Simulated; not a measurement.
Crystal: CuPd (Skaergaardite).

```xyz
2
Lattice="2.9880 0.0000 0.0000 0.0000 2.9880 0.0000 0.0000 0.0000 2.9880" Properties=species:S:1:pos:R:3 pbc="T T T"
Pd    1.4940    1.4940    1.4940
Cu    0.0000    0.0000    0.0000
```

| Quantity | Value |
| --- | --- |
| Program | unnamed code |
| Task | relaxation of cell and atoms |
| Functional | PBE |
| Potentials or basis | all-electron LAPW, relativistic spinors |
| Basis error allowed | 0.001 eV/atom |
| k mesh | 7 × 7 × 7 |
| Occupations | fermi-dirac, width 0.05 eV |
| Spin | spin-orbit coupling, no magnetisation |

At the start: volume 13.34 Å³/atom.

Q: How do energy, volume and symmetry change on relaxing?

A: Over 4 steps the energy falls by 4.9 meV/atom and the volume is 13.70 Å³/atom (+2.7 %); space group Pm-3m (No. 221, to 0.05 Å).

The path:
| step | energy change (eV) | largest force (eV/Å) | volume (Å³) |
| --- | --- | --- | --- |
| 1 | 0.0000 | 0.0000 | 26.68 |
| 2 | -0.0097 | 0.0000 | 27.37 |
| 3 | -0.0097 | 0.0000 | 27.40 |
| 4 | -0.0097 | 0.0000 | 27.40 |

Final structure:
```
Pd Cu
1.0
     3.01485    0.00000    0.00000
     0.00000    3.01485    0.00000
     0.00000    0.00000    3.01485
Pd Cu
1 1
Cartesian
  1.5074 1.5074 1.5074
  0.0000 0.0000 0.0000
```

Caveat: the k mesh is thin for a metal, which can move the energy by tens of meV per atom.

Run time: the PBE cell relaxation with spin-orbit coupling behind this (2 atoms in its input) took 3.8 min of wall time on one thread of Arm Neoverse V1, with a peak memory of 0.5 GiB. Launch command: `dft run input.yaml --threads 1 --pin off --max-ram 3072MiB --backend cpu --events-out ev --progress --plain --runs-dir out`. The host was shared, and the program was a development build.
